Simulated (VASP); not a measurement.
# TaN (P6_3mc) in VASP: further runs

The runs below take TaN through single point, with PBE.

Everything below comes from runs of VASP 6.6.1. Logs are shortened: lines on timing, memory, paths and dates and some standing lists are left out, and cuts for length are marked.

### 1 The structure

Symmetry: P6_3mc, No. 186, hexagonal system. The conventional cell has a = 3.069 Å, b = 3.069 Å, c = 4.970 Å, α = 90.00°, β = 90.00°, γ = 120.00°. Ta (site symmetry 3m) has 4 N at 1.86 to 1.91 Å as nearest neighbours. N (site symmetry 3m) is surrounded by 4 Ta at 1.86 to 1.91 Å.

### 2 Single point, PBE

INCAR

```
PREC = Accurate ; ENCUT = 520
EDIFF = 1E-7 ; ISMEAR = -1
SIGMA = 0.1 ; LREAL = F
LASPH = T ; NELM = 60
ALGO = Fast ; ISIF = 2
LWAVE = F ; LCHARG = F
GGA = PE ; NBANDS = 24
```

KPOINTS

```
Automatic mesh
0
Gamma
  7 7 4
```

POSCAR

```
TaN
1.0
    3.0687820000      0.0000000000      0.0000000000
   -1.5343910000      2.6576450000      0.0000000000
    0.0000000000      0.0000000000      4.9704200000
Ta N
2 2
Direct
    0.3333300000      0.6666700000      0.0000000000
    0.6666600000      0.3333300000      0.5000000000
    0.3333300000      0.6666700000      0.3850000000
    0.6666600000      0.3333300000      0.8850000000
```

Potentials or basis: VASP PAW PBE potentials, release 64 (Ta_pv, N).

Command:

```bash
$ cat potpaw_PBE.64/Ta_pv/POTCAR potpaw_PBE.64/N/POTCAR > POTCAR
$ mpirun -np 1 vasp_std > vasp.out
```

OUTCAR:

```text
PREC = Accurate
   ENCUT = 520
   EDIFF = 1E-7
   ISMEAR = -1
   LREAL = F
   LASPH = T
   NELM = 60
   ISIF = 2
   GGA = PE

 ion  position               nearest neighbor table
   1  0.333  0.667  0.000-   4 1.86   4 1.86   4 1.86   3 1.91   2 3.05   2 3.05   2 3.05   2 3.05
                             2 3.05   2 3.05
   2  0.667  0.333  0.500-   3 1.86   3 1.86   3 1.86   4 1.91   1 3.05   1 3.05   1 3.05   1 3.05
                             1 3.05   1 3.05
   3  0.333  0.667  0.385-   2 1.86   2 1.86   2 1.86   1 1.91
   4  0.667  0.333  0.885-   1 1.86   1 1.86   1 1.86   2 1.91

  LATTYP: Found a hexagonal cell.
 ALAT       =     3.0687820000
 C/A-ratio  =     1.6196719089

  Lattice vectors:

 A1 = (   3.0687820000,   0.0000000000,   0.0000000000)
 A2 = (  -1.5343910000,   2.6576450000,   0.0000000000)
 A3 = (   0.0000000000,   0.0000000000,   4.9704200000)

Analysis of symmetry for initial positions (statically):
=====================================================================
 Subroutine PRICEL returns:
 Original cell was already a primitive cell.

 Routine SETGRP: Setting up the symmetry group for a
 hexagonal supercell.

 Subroutine GETGRP returns: Found  4 space group operations
 (whereof  1 operations were pure point group operations)
 out of a pool of 24 trial point group operations.

The static configuration has the point symmetry C_1 .
 The point group associated with its full space group is C_2v.

Analysis of symmetry for dynamics (positions and initial velocities):
=====================================================================
 Subroutine PRICEL returns:
 Original cell was already a primitive cell.

 Routine SETGRP: Setting up the symmetry group for a
 hexagonal supercell.

 Subroutine GETGRP returns: Found  4 space group operations
 (whereof  1 operations were pure point group operations)
 out of a pool of 24 trial point group operations.

The dynamic configuration has the point symmetry C_1 .
 The point group associated with its full space group is C_2v.

 Subroutine INISYM returns: Found  4 space group operations
 (whereof  1 operations are pure point group operations),
 and found     1 'primitive' translations

----------------------------------------------------------------------------------------

                                     Primitive cell

[... 92 lines left out ...]
   ENCUT  =  520.0 eV  38.22 Ry    6.18 a.u.   5.71  5.71  9.24*2*pi/ulx,y,z
   NELM   =     60;   NELMIN=  2; NELMDL= -5     # of ELM steps
   EDIFF  = 0.1E-06   stopping-criterion for ELM
   LREAL  =      F    real-space projection
   EDIFFG = 0.1E-05   stopping-criterion for IOM
   NSW    =      0    number of steps for IOM
   IBRION =     -1    ionic relax: 0-MD 1-quasi-New 2-CG
   NFREE  =      0    steps in history (QN), initial steepest desc. (CG)
   ISIF   =      2    stress and relaxation
   ISYM   =      2    0-nonsym 1-usesym 2-fastsym
   POTIM  = 0.5000    time-step for ionic-motion
   TEBEG  =    0.0;   TEEND  =   0.0 temperature during run
   PSTRESS=    0.0 pullay stress
   NELECT =      32.0000    total number of electrons
   NUPDOWN=      -1.0000    fix difference up-down
   EMIN   =  10.00;   EMAX   =-10.00  energy-range for DOS
   EFERMI =   0.00;   METHOD = LEGACY
   ISMEAR =    -1;   SIGMA  =   0.10  broadening in eV -4-tet -1-fermi 0-gaus
   EFERMI_NEDOS =   21; number of points for ismear=-14 and -15
   IALGO  =     68    algorithm
   IMIX   =      4    mixing-type and parameters
     AMIX     =   0.40;   BMIX     =  1.00
     AMIX_MAG =   1.60;   BMIX_MAG =  1.00
  volume/ion in A,a.u.               =      10.13        68.39
  Fermi-wavevector in a.u.,A,eV,Ry     =   1.513002  2.859159 31.146111  2.289175
  Thomas-Fermi vector in A             =   2.622851
   LORBIT       =      0    0 simple, 1 ext, 2 COOP (PROOUT), +10 PAW based schemes
   GGA     = PE    functional components
   LHFCALC =     F    Hartree Fock is set to
   AEXX    =    0.0000 exact exchange contribution
   IVDW    =     0    specifies the selected vdW correction
   LEPSILON=     F    determine dielectric tensor
   LRPA    =     F    only Hartree local field effects (RPA)
 non-spin polarized calculation
 RMM-DIIS sequential band-by-band and
  energy-cutoff  :      520.00
  volume of cell :       40.54
 maximum number of plane-waves:      1108
   NGX = 11   NGY = 11   NGZ = 19

 number of electron      32.0000001 magnetization

 Free energy of the ion-electron system (eV)
  ---------------------------------------------------
  ext. energy  EPLUGINS =         0.00000000
  ---------------------------------------------------
  free energy    TOTEN  =       -38.31625724 eV

  energy without entropy =      -38.27018102  energy(sigma->0) =      -38.29321913

 E-fermi :   9.5376     XC(G=0): -13.4411

 val. band max:        9.4429745220   @ k =   0.0000   0.2857   0.2500
 cond. band min:       9.5701282154   @ k =   0.0000   0.4286   0.2500
 fundamental gap:      0.1271536935
 Fermi energy:         9.5375885259

 k-point     1 :       0.0000    0.0000    0.0000
  band No.  band energies     occupation
      1     -26.4975      2.00000
      2     -25.4430      2.00000
      3     -25.4430      2.00000
      4     -25.2639      2.00000
      5     -25.2638      2.00000
      6     -25.2285      2.00000
[... 637 lines left out ...]
     23      16.8550      0.00000
     24      17.6788      0.00000

 [... further k-points ...]

------------------------ aborting loop because EDIFF is reached ----------------------------------------

  FORCE on cell =-STRESS in cart. coord.  units (eV):
  Direction    XX          YY          ZZ          XY          YZ          ZX
  --------------------------------------------------------------------------------------
  -------------------------------------------------------------------------------------
  Total       34.2435931     34.2461587     27.9303298      0.0000000      0.0000000      0.0000000
  in kB     1353.4238180   1353.5252194   1103.9020787      0.0000000      0.0000000      0.0000000
  external PRESSURE =    1270.2837054 kB  Pullay stress =       0.0000000 kB

 VOLUME and BASIS-vectors are now :
 -----------------------------------------------------------------------------
  energy-cutoff  :      520.00
  volume of cell :       40.54
      direct lattice vectors                 reciprocal lattice vectors
     3.068782000  0.000000000  0.000000000     0.325862182  0.188136489  0.000000000
    -1.534391000  2.657645000  0.000000000     0.000000000  0.376272979  0.000000000
     0.000000000  0.000000000  4.970420000     0.000000000  0.000000000  0.201190241

 POSITION                                       TOTAL-FORCE (eV/Angst)
 -----------------------------------------------------------------------------------
     -0.00002      1.77177      0.00000         0.000000     -0.000630      2.104652
      1.53438      0.88587      2.48521        -0.000000      0.000630      2.104652
     -0.00002      1.77177      1.91361         0.000000     -0.000565     -2.104652
      1.53438      0.88587      4.39882        -0.000000      0.000565     -2.104652
 -----------------------------------------------------------------------------------
    total drift:                                0.000000      0.000000      0.000365

  FREE ENERGIE OF THE ION-ELECTRON SYSTEM (eV)
  ---------------------------------------------------
  free  energy   TOTEN  =       -38.3162572351 eV

  energy  without entropy=      -38.2701810220  energy(sigma->0) =      -38.29321913
```

OSZICAR:

```text
N       E                     dE             d eps       ncg     rms          rms(c)
DAV:   1     0.288935736686E+03    0.28894E+03   -0.17759E+04  2312   0.143E+03
DAV:   2    -0.314577918490E+02   -0.32039E+03   -0.30588E+03  2736   0.427E+02
DAV:   3    -0.453678794140E+02   -0.13910E+02   -0.13755E+02  2936   0.882E+01
DAV:   4    -0.454942552263E+02   -0.12638E+00   -0.12626E+00  2544   0.899E+00
DAV:   5    -0.454955351540E+02   -0.12799E-02   -0.12797E-02  2944   0.800E-01    0.580E+01
RMM:   6    -0.383214937732E+02    0.71740E+01   -0.20167E+01  2661   0.225E+01    0.261E+01
RMM:   7    -0.383487284293E+02   -0.27235E-01   -0.21544E+00  2954   0.896E+00    0.115E+01
RMM:   8    -0.383162451802E+02    0.32483E-01   -0.14902E-01  2899   0.224E+00    0.435E-01
RMM:   9    -0.383161735055E+02    0.71675E-04   -0.47982E-02  2998   0.987E-01    0.166E-01
RMM:  10    -0.383161734096E+02    0.95887E-07   -0.46516E-03  2934   0.461E-01    0.528E-02
RMM:  11    -0.383162432474E+02   -0.69838E-04   -0.10645E-03  3141   0.161E-01    0.198E-02
RMM:  12    -0.383162591707E+02   -0.15923E-04   -0.18277E-04  3221   0.621E-02    0.197E-02
RMM:  13    -0.383162581108E+02    0.10599E-05   -0.41027E-05  2894   0.348E-02    0.141E-02
RMM:  14    -0.383162572964E+02    0.81437E-06   -0.56430E-06  2977   0.156E-02    0.291E-03
RMM:  15    -0.383162572227E+02    0.73771E-07   -0.12352E-06  2739   0.582E-03    0.709E-04
RMM:  16    -0.383162572351E+02   -0.12400E-07   -0.14891E-07  1886   0.183E-03
   1 F= -.38316257E+02 E0= -.38293219E+02  d E =-.460762E-01
```

stdout:

```text
POSCAR found type information on POSCAR TaN
 POSCAR found :  2 types and       4 ions
 scaLAPACK will be used
 LDA part: xc-table for (Slater+PW92), standard interpolation
 POSCAR, INCAR and KPOINTS ok, starting setup
 FFT: planning ... GRIDC
 FFT: planning ... GRID_SOFT
 FFT: planning ... GRID
 WAVECAR not read
 entering main loop
```

It took 32 s on 1 thread of AMD EPYC 9R45 (Zen 5), shared host; peak memory 0.15 GiB.

What came out:

* Free energy: -38.3163 eV
* Pressure: 127.0 GPa
* Largest force: 2.105 eV/Å
* Band gap on the k mesh: none (metal or under the smearing width)

Forces on the atoms (eV/Å):
```
Ta   0.000 -0.001  2.105
Ta   0.000  0.001  2.105
N    0.000 -0.001 -2.105
N    0.000  0.001 -2.105
```

Levels at points of the mesh, in eV from the Fermi level:
```csv
k point,band 13,band 14,band 15,band 16,band 17,band 18,band 19,band 20
"(0.00, 0.00, 0.00)",-7.73,-7.51,-0.75,-0.75,-0.34,2.13,2.66,2.66
"(0.00, 0.00, 0.50)",-8.29,-8.29,1.23,1.23,1.23,1.23,1.88,1.88
```

Caveat: the pressure on the cell as given is tens of GPa; forces of over 1 eV/Å show positions far from the minimum, so gaps and moduli don't describe the material at rest. The run has no spin-orbit coupling, so splittings on Ta are missing.

### 3 Single point, PBE

INCAR

```
ALGO = Normal ; EDIFF = 1E-6
ENCUT = 520 ; GGA = PE
ISIF = 2 ; ISMEAR = 0
LASPH = T ; LCHARG = F
LREAL = F ; LWAVE = F
NBANDS = 24 ; NELM = 60
PREC = Accurate ; SIGMA = 0.1
```

KPOINTS

```
k-points
0
Gamma
  7 7 4
```

POSCAR is that of step 2.

Potentials or basis: VASP PAW PBE potentials, release 64 (Ta_pv, N).

Command:

```bash
$ cat potpaw_PBE.64/Ta_pv/POTCAR potpaw_PBE.64/N/POTCAR > POTCAR
$ mpirun -np 1 vasp_std > vasp.out
```

It took 22 s on 1 thread of AMD EPYC 9R45 (Zen 5), shared host; peak memory 0.15 GiB.

The run converged. Its results:

- Free energy: -38.2963 eV
- Pressure: 126.8 GPa
- Largest force: 1.981 eV/Å
- Band gap on the k mesh: none (metal or under the smearing width)

Forces in eV/Å, atoms in the order of the input:
```
Ta   0.000 -0.001  1.981
Ta   0.000  0.001  1.981
N    0.000 -0.001 -1.981
N    0.000  0.001 -1.981
```

Stress tensor (GPa, compression positive):
```
135.47   0.00   0.00
  0.00 135.48   0.00
  0.00   0.00 109.58
```

Levels at points of the mesh, in eV from the Fermi level:
| k point | band 13 | band 14 | band 15 | band 16 | band 17 | band 18 | band 19 | band 20 |
| --- | --- | --- | --- | --- | --- | --- | --- | --- |
| (0.00, 0.00, 0.00) | -7.71 | -7.49 | -0.73 | -0.73 | -0.32 | 2.15 | 2.68 | 2.68 |
| (0.00, 0.00, 0.50) | -8.28 | -8.28 | 1.25 | 1.25 | 1.25 | 1.25 | 1.90 | 1.90 |

Caveat: the pressure on the cell as given is tens of GPa; forces of over 1 eV/Å show positions far from the minimum, so gaps and moduli don't describe the material at rest. Spin-orbit coupling is left out, which matters for the levels of Ta.

### 4 Single point, PBE

INCAR

```
  PREC = Accurate
  ENCUT = 520
  EDIFF = 1E-6
  ISMEAR = -5
  SIGMA = 0.1
  LREAL = F
  LASPH = T
  NELM = 80
  ALGO = Normal
  ISIF = 2
  LWAVE = F
  LCHARG = T
  GGA = PE
  LELF = T
  LVHAR = T
  NBANDS = 24
```

KPOINTS

```
regular mesh
0
Gamma
  10 10 6
```

POSCAR is that of step 3.

Command:

```bash
$ cat potpaw_PBE.64/Ta_pv/POTCAR potpaw_PBE.64/N/POTCAR > POTCAR
$ mpirun -np 1 vasp_std > vasp.out
```

Wall time 55 s (1 thread of AMD EPYC 9R45 (Zen 5), shared host); peak memory 0.21 GiB.

The run converged. Its results:

```
Free energy            : -38.2763 eV
Pressure               : 126.9 GPa
Largest force          : 2.404 eV/Å
Band gap on the k mesh : none (metal or under the smearing width)
```

Forces on the atoms (eV/Å):
```
Ta   0.000 -0.003  2.404
Ta   0.000  0.003  2.404
N    0.000 -0.002 -2.404
N    0.000  0.002 -2.404
```

Stress tensor (GPa, compression positive):
```
134.63   0.00   0.00
  0.00 134.65   0.00
  0.00   0.00 111.57
```

Levels at points of the mesh, in eV from the Fermi level:
```tsv
k point	band 12	band 13	band 14	band 15	band 16	band 17	band 18	band 19	band 20	band 21
(0.00, 0.00, 0.00)	-7.74	-7.74	-7.50	-0.75	-0.75	-0.34	2.14	2.66	2.66	4.58
(0.50, 0.00, 0.00)	-6.28	-6.13	-5.17	-2.38	-0.98	0.45	1.44	2.02	3.74	4.28
(0.00, 0.50, 0.00)	-6.28	-6.13	-5.17	-2.38	-0.98	0.45	1.44	2.02	3.74	4.28
(0.00, 0.00, 0.50)	-8.30	-8.30	-8.30	1.24	1.24	1.24	1.24	1.88	1.88	6.63
(0.50, 0.00, 0.50)	-6.44	-6.40	-6.40	-0.43	-0.43	2.14	2.14	2.27	2.27	4.92
(0.00, 0.50, 0.50)	-6.44	-6.40	-6.40	-0.43	-0.43	2.14	2.14	2.27	2.27	4.92
```

Caveat: the pressure on the cell as given is tens of GPa; forces of over 1 eV/Å show positions far from the minimum, so gaps and moduli don't describe the material at rest; tetrahedron occupations give inexact forces and stress in metals. Spin-orbit coupling is left out, which matters for the levels of Ta.

### 5 The runs side by side

```csv
k mesh,smearing,gap on the mesh (eV),pressure (GPa),largest force (eV/Å)
7 × 7 × 4,fermi-dirac 0.1 eV,none,127.0,2.10
7 × 7 × 4,gaussian 0.1 eV,none,126.8,1.98
10 × 10 × 6,tetrahedron,none,126.9,2.40
```

Alike in all rows: task single point; level PBE; potentials or basis VASP PAW PBE potentials, release 64 (Ta_pv, N); no spin polarisation; cell as given; cutoff (eV) 520.

Every run on the cell as given and a fine mesh finds a metal.

Caveats: the pressure on the cell as given is tens of GPa; forces of over 1 eV/Å show positions far from the minimum, so gaps and moduli don't describe the material at rest; tetrahedron occupations give inexact forces and stress in metals (some runs).

Absolute energies hang on the potentials; compare differences alone.
